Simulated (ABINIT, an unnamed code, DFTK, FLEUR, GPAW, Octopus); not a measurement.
Li2S: programs and potentials compared

```
S Li
1.0
     0.00000    2.84450    2.84450
     2.84450    0.00000    2.84450
     2.84450    2.84450    0.00000
S Li
1 2
Direct
  0.00031 0.99598 0.01572
  0.73735 0.74867 0.74925
  0.24848 0.25826 0.24479
```

Atoms were shifted at random by some hundredths of an Å from the given cell, which wasn't relaxed again for these runs.

Alike in all runs: task single point; functional PBEsol; k mesh 8 × 8 × 8; occupations fermi-dirac, width 0.05 eV; no spin polarisation; no spin-orbit coupling. Pressure is positive in compression and, in plane waves, holds the error of the finite cutoff.

| program and potentials | plane-wave cutoff (eV) | notes | band gap (eV) | pressure (GPa) | largest force (eV/Å) | energy over the undisturbed cell (meV/atom) |
| --- | --- | --- | --- | --- | --- | --- |
| DFTK, PseudoDojo SR PBEsol 0.4.1 standard (PBEsol) | 1007 | 4 valence electrons an atom on average | 3.17 | -0.61 | 0.284 | 5.01 |
| ABINIT, PseudoDojo NC SR PBEsol v0.4.1 standard | 1007 | 4 valence electrons an atom on average | 3.17 | -0.61 | 0.284 | 5.01 |
| FLEUR, all-electron, FLAPW | - | - | 3.17 | - | 0.282 | 5.00 |
| GPAW, PAW data sets generated for this functional | 800 | 2.67 valence electrons an atom on average | 3.16 | -0.42 | 0.288 | 5.08 |
| Octopus, pseudodojo_pbesol (PseudoDojo 0.4, PBEsol) | - | 4 valence electrons an atom on average | 3.17 | - | 0.285 | 5.08 |
| unnamed code, all-electron LAPW, scalar-relativistic | - | - | 3.17 | -0.61 | 0.282 | - |

Force on atom 1 (S), eV/Å:

```
                             program and potentials       x       y      z
 DFTK, PseudoDojo SR PBEsol 0.4.1 standard (PBEsol)  -0.094  -0.268  0.012
    ABINIT, PseudoDojo NC SR PBEsol v0.4.1 standard  -0.094  -0.268  0.012
                         FLEUR, all-electron, FLAPW  -0.093  -0.266  0.012
  GPAW, PAW data sets generated for this functional  -0.095  -0.271  0.012
Octopus, pseudodojo_pbesol (PseudoDojo 0.4, PBEsol)  -0.094  -0.269  0.012
    unnamed, all-electron LAPW, scalar-relativistic  -0.093  -0.266  0.012
```

The band gap spans 3.16 (GPAW, PAW data sets generated for this functional) to 3.17 eV (ABINIT, PseudoDojo NC SR PBEsol v0.4.1 standard), with all-electron results at 3.17. The pressure spans -0.61 (unnamed code, all-electron LAPW, scalar-relativistic) to -0.42 GPa (GPAW, PAW data sets generated for this functional), with all-electron results at -0.61. The gap is indirect and read on the mesh alone.

Differences between rows come from potentials, basis sets and numerical settings, since the functional is the same but for its coding. Runs on potential files found faulty are left out.

Wall times with 3 atoms in the input: PBEsol single point in the unnamed code, 6.6 s on 2 threads. The times give a sense of scale. The hosts were shared, so the times are rough. The unnamed code was a development build.
